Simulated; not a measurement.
SrPb3 under changes of volume

One of the cells (31.341 Å³/atom); the others are scaled copies at fixed shape and fractional positions:

```
CELL_PARAMETERS angstrom
5.00482 0.00000 0.00000
0.00000 5.00482 0.00000
0.00000 0.00000 5.00482
ATOMIC_POSITIONS crystal
Pb 0.50000 0.50000 0.00000
Pb 0.50000 0.00000 0.50000
Pb 0.00000 0.50000 0.50000
Sr 0.00000 0.00000 0.00000
```

The cell comes from a database or a generator and needn't be the stable form of this composition.

| Quantity | Value |
| --- | --- |
| Program | unnamed code |
| Functional | PBE |
| Potentials or basis | built-in PAW |
| Cutoff | 420 eV (not typed: the program's choice for these potentials) |
| k mesh | 6 × 6 × 6 |
| Occupations | fermi-dirac, width 0.05 eV |
| Spin | no spin polarisation |

```csv
volume (Å³/atom),energy over the lowest point (meV/atom),pressure (GPa)
29.460,28.92,3.8
30.087,16.12,2.8
30.714,7.31,1.8
31.341,2.07,1.0
31.967,0.00,0.2
32.594,?,?
33.221,4.01,-1.1
```

Task: What does the run at 32.594 Å³/atom give?

Result: Energy over the lowest point 0.75 meV/atom; pressure -0.5 GPa.

Worked out: A Birch-Murnaghan fit of order 3 (a polynomial in V^(-2/3)) to the other rows has its minimum at 32.10 Å³/atom with B0 = V·E''(V) = 36 GPa and B' = 4.9. It gives 0.75 meV/atom at 32.594 Å³/atom, against the run's 0.75, and -dE/dV = -0.5 GPa, against -0.5.

Energies are extrapolated to zero smearing.

Timing: 7 timed runs behind this (PBE single point; inputs of 4 atoms) needed 1.9 to 2.6 s of wall time each (median 2 s), on 2 threads of Arm Neoverse V2. Launch command: `dft run input.yaml --threads 2 --pin off --max-ram 5120MiB --backend cpu --events-out ev --progress --plain --runs-dir out`. The hosts were shared with other jobs. The program was a development build.
